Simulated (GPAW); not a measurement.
Runs of GPAW 26.7.0 on Cu. The structure is cubic, space group Fm-3m (No. 225). Conventional cell: a = 3.615 Å, b = 3.615 Å, c = 3.615 Å, α = 90.00°, β = 90.00°, γ = 90.00°. Cu (site symmetry m-3m) is surrounded by 12 Cu at 2.56 Å. 

```tsv
level	gap on the mesh (eV)	pressure (GPa)	relaxed volume (Å³/atom)
PBEsol+D3(BJ)	none	-0.1	10.94
PBEsol+D3	none	-0.1	(a)
PBEsol+D3(BJ)+ATM	none	0.0	(b)
PBEsol+D4	none	0.0	11.17
PBEsol	none	0.1	11.44
```

Alike in all rows: task relaxation of cell and atoms; potentials or basis PAW data sets generated in the run's folder for this functional, pw; no spin polarisation; cell relaxed; k mesh 13 × 13 × 13; cutoff (eV) 600; smearing fermi-dirac 0.05 eV.

**Question.** Estimate the missing entries.

**Answer.** (a) 10.96; (b) 11.08.

Caveats: with this Cu data set, volumes or pressures lay over 1.5 % or 2 GPa off other programs in two to four cells of ten; the real-space grid changes only in steps as the cell moves; pairwise dispersion overbinds metals, which lowers pressure and volume (some runs).

A gap of «none» marks a metal or a gap under the smearing width.

Timing: 5 timed runs behind this needed 14 to 21 s of wall time each (median 17 s), on one thread of AMD EPYC 9R45 (Zen 5). Of these: PBEsol cell relaxation, 14 s; PBEsol+D4 cell relaxation, 21 s. Each time covers all that its run computed. The hosts were shared with other jobs, which can slow a run.
